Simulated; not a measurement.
The system is Ni.

```
CELL_PARAMETERS angstrom
-1.38372 1.38372 1.38372
1.38372 -1.38372 1.38372
1.38372 1.38372 -1.38372
ATOMIC_POSITIONS crystal
Ni 0.00000 0.00000 0.00000
```

This isn't the form of Ni at room conditions, which is fcc.

Base run:

```yaml
Program: an electronic-structure code
Functional: LDA
Potentials_or_basis: all-electron LAPW, scalar-relativistic
Cutoff: 339 eV
Density_cutoff: 1356 eV
Basis_error_allowed: 0.001 eV/atom
k_mesh: 13 × 13 × 13
Occupations: fermi-dirac, width 0.05 eV
Spin: collinear spin, ferromagnetic start
Starting_moments: "[1.0] μB"
```

Its results: pressure -10.3 GPa; net moment 0.55 μB per cell; site moments Ni +0.56 μB.

Task: The run is repeated on the same cell with these changes: functional from LDA to r2SCAN. What comes out?

Result: Pressure -0.3 GPa; net moment 0.65 μB per cell; site moments Ni +0.69 μB.

Not every run made on this cell is shown here.

Wall-clock times: LDA band structure, 7 s; r2SCAN band structure, 16 s. They ran on 2 threads of Arm Neoverse V2. Each time covers all that its run computed. The hosts were shared, and the program was a development build.
